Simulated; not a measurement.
**SnS under changes of volume**

One of the cells (24.863 Å³/atom); the others are scaled copies at fixed shape and fractional positions:

```
CELL_PARAMETERS angstrom
2.07400 -5.74000 0.00000
2.07400 5.74000 0.00000
0.00000 0.00000 4.17700
ATOMIC_POSITIONS crystal
Sn 0.12000 0.88000 0.75000
Sn 0.88000 0.12000 0.25000
S 0.34900 0.65100 0.75000
S 0.65100 0.34900 0.25000
```

Measurements of this composition are mostly on another form, of space group No. 62.

- Program: an electronic-structure code
- Functional: PBE
- Potentials or basis: all-electron LAPW, scalar-relativistic
- Cutoff: 224 eV (chosen from the basis error)
- Basis error allowed: 0.001 eV/atom
- k mesh: 7 × 7 × 7
- Occupations: fermi-dirac, width 0.05 eV
- Spin: no spin polarisation

```tsv
volume (Å³/atom)	energy over the lowest point (meV/atom)	pressure (GPa)	gap on the mesh (eV)	largest force (eV/Å)
23.371	5.82	2.3	0.62	0.202
23.869	0.94	0.9	0.70	0.208
24.366	0.00	-0.3	0.78	0.322
24.863	2.59	-1.4	0.85	0.429
25.360	8.36	-2.3	0.91	0.529
25.858	16.96	-3.2	0.96	0.622
26.355	?	?	?	?
```

What does the run at 26.355 Å³/atom give?

Energy over the lowest point 28.11 meV/atom; pressure -4.0 GPa; gap on the mesh 1.00 eV; largest force 0.709 eV/Å.

Worked out: A Birch-Murnaghan fit of order 3 (a polynomial in V^(-2/3)) to the other rows has its minimum at 24.24 Å³/atom with B0 = V·E''(V) = 57 GPa and B' = 4.4 at fixed shape and positions, which overstates the stiffness. It gives 28.10 meV/atom at 26.355 Å³/atom, against the run's 28.11, and -dE/dV = -4.0 GPa, against -4.0. A parabola through the other rows of the gap, of slope 2.24 eV per unit of ln V there, extrapolates to 1.01 eV, against the run's 1.00.

Energies are extrapolated to zero smearing.

Caveats: spin-orbit coupling is left out, which moves the levels of the heavy elements; an odd mesh through Γ misses points on the zone boundary, where band edges often lie; the cell was measured hot, at 905 K.

Time and hardware: 7 timed runs behind this (PBE single point; inputs of 4 atoms) took 24 to 26 s of wall time each (median 25 s), on 2 threads of Arm Neoverse V2. Launch command: `dft run input.yaml --threads 2 --pin off --max-ram 6144MiB --backend cpu --events-out ev --progress --plain --runs-dir out`. The hosts were shared with other jobs. The program was a development build.
